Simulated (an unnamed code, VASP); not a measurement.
Cr: VASP beside the unnamed code

The input INCAR:

```
SYSTEM = Cr
PREC = Accurate ; ENCUT = 600
EDIFF = 1E-7 ; ISMEAR = -1
SIGMA = 0.1 ; LREAL = .False.
LASPH = .True. ; NELM = 80
ALGO = Normal ; ISIF = 3
LWAVE = .False. ; LCHARG = .False.
GGA = RP ; IBRION = 2
NSW = 80 ; EDIFFG = -0.01
```

KPOINTS

```
regular mesh
0
Gamma
  15 15 15
  0 0 0
```

The input POSCAR:

```
Cr
1.0
   -1.4419500000      1.4419500000      1.4419500000
    1.4419500000     -1.4419500000      1.4419500000
    1.4419500000      1.4419500000     -1.4419500000
Cr
1
Direct
    0.0000000000      0.0000000000      0.0000000000
```

Input for the unnamed code:

```yaml
crystal:
  lattice:
    - [-1.44195, 1.44195, 1.44195]
    - [1.44195, -1.44195, 1.44195]
    - [1.44195, 1.44195, -1.44195]
  atoms:
    - { symbol: Cr, position: [0.0, 0.0, 0.0] }
hamiltonian:
  xc: rpbe
  pseudopotentials:
    kind: paw
    paw:
      Cr: "pseudopotentials/Cr.paw"
basis:
  ecutwfc: 420
  fft_grid_basis: typed
kpoints:
  mp_grid: { grid: [15, 15, 15], shift: [0, 0, 0] }
magnetization:
  spin_polarized: false
scf:
  occupations: { method: fermi_dirac, width: 0.1 }
relax:
  max_steps: 60
  f_tol: 0.01
  cell: {}
```

Alike in both runs: task relaxation of cell and atoms; functional RPBE; k mesh 15 × 15 × 15; occupations fermi-dirac, width 0.1 eV; no spin polarisation.

```csv
,VASP,unnamed code
version,VASP 6.6.1,unnamed code
potentials or method,"VASP PAW PBE potentials, release 64 (Cr_pv)","plane waves (420 eV) with PAW, scalar-relativistic"
plane-wave cutoff (eV),600,420
valence electrons in the cell,12,14
```

```csv
,VASP,unnamed code,unnamed code less VASP
relaxed volume (Å³/atom),11.78,11.80,+0.020
relaxed cell length with the largest relative difference (Å),2.483,2.484,+0.0014
energy change over the relaxation (meV/atom),-3,-2,+0.6
```

The two sets of potentials don't hold the same shells in valence.

Caveats: the PAW data sets were made with another functional, which shifts forces and pressure a little (VASP); the run has no spin polarisation. Spin polarisation is off, so any magnetic state and its effect on volume and gap are missing.
